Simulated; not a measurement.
## Sc₂Al: phonons across the zone

Method: DFT PBE, scalar-relativistic, plane waves, PAW. Settings: 420 eV plane-wave cutoff, Γ-centred 12×12×6 mesh, Fermi-Dirac smearing of 0.15 eV. No spin polarisation. Phonons by linear response, acoustic sum rule imposed.

Equilibrium structure at this level:
```xyz
6
Lattice="4.8992 0.0000 0.0000 -2.4496 4.2429 0.0000 0.0000 0.0000 6.1716" Properties=species:S:1:pos:R:3 pbc="T T T"
Sc    0.0000    0.0000    0.0000
Sc    0.0000    0.0000    3.0858
Sc    0.0000    2.8286    4.6287
Sc    2.4496    1.4143    1.5429
Al    0.0000    2.8286    1.5429
Al    2.4496    1.4143    4.6287
```

It was relaxed at this level from a Materials Project cell. In a metal, frequencies and elastic constants depend on the k mesh and the smearing, soft modes and shear constants most. The q mesh is coarse, so values between its points are rough.

Force constants from linear response on a 2×2×1 q mesh.

Question: Is the structure dynamically stable on this mesh?

Answer: Yes, on this mesh: no mode is imaginary.

Question: Give the frequencies (cm⁻¹; i marks imaginary ones) at the irreducible q points, in fractions of the reciprocal vectors.

Answer:
| q | star | frequencies |
| --- | --- | --- |
| 0.000 0.000 0.000 | 1 | 0 0 0 93 141 141 164 164 198 200 200 217 221 233 291 291 296 296 |
| 0.000 -0.500 0.000 | 3 | 44 100 112 125 128 140 153 164 172 172 191 216 221 244 264 273 296 300 |

The PBE phonon run behind this needed 37 min of wall time on one thread of Intel Xeon Platinum 8488C (Sapphire Rapids), with a peak memory of 2.1 GiB. The command was `dft run input.yaml --threads 1 --pin off --max-ram 2560MiB --backend cpu --events-out ev --progress --plain --runs-dir out`. The host was shared, and the program was a development build.
